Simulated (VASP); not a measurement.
A run of VASP 6.6.1:

INCAR

```
SYSTEM = AgBr
  PREC = Accurate
  ENCUT = 500
  EDIFF = 1E-7
  ISMEAR = 0
  SIGMA = 0.02
  LREAL = .False.
  LASPH = .True.
  NELM = 100
  ALGO = Normal
  ISIF = 2
  LWAVE = .False.
  LCHARG = .True.
  GGA = PE
  LELF = .True.
  LVHAR = .True.
```

The input KPOINTS:

```
Automatic mesh
0
Gamma
  4 4 4
  0 0 0
```

Contents of POSCAR:

```
AgBr
1.0
    3.6040670000      0.0000000000      0.0000000000
    0.0000000000      3.6040670000      0.0000000000
    0.0000000000      0.0000000000      3.6040670000
Ag Br
1 1
Direct
    0.0000000000      0.0000000000      0.0000000000
    0.5000000000      0.5000000000      0.5000000000
```

Potentials or basis: VASP PAW PBE potentials, release 64 (Ag_GW, Br_GW).

Command:

```sh
$ cat potpaw_PBE.64/Ag_GW/POTCAR potpaw_PBE.64/Br_GW/POTCAR > POTCAR
$ mpirun -np 1 vasp_std > vasp.out
```

Hardware: 1 thread of AMD EPYC 7R43 64-Core Processor (Zen 3), on a shared host.

Estimate the wall time of this run.

It took 17 s on 1 thread of AMD EPYC 7R43 64-Core Processor (Zen 3), on a shared host, peak memory 0.12 GiB. Counts: scf iterations 14, k points 10.
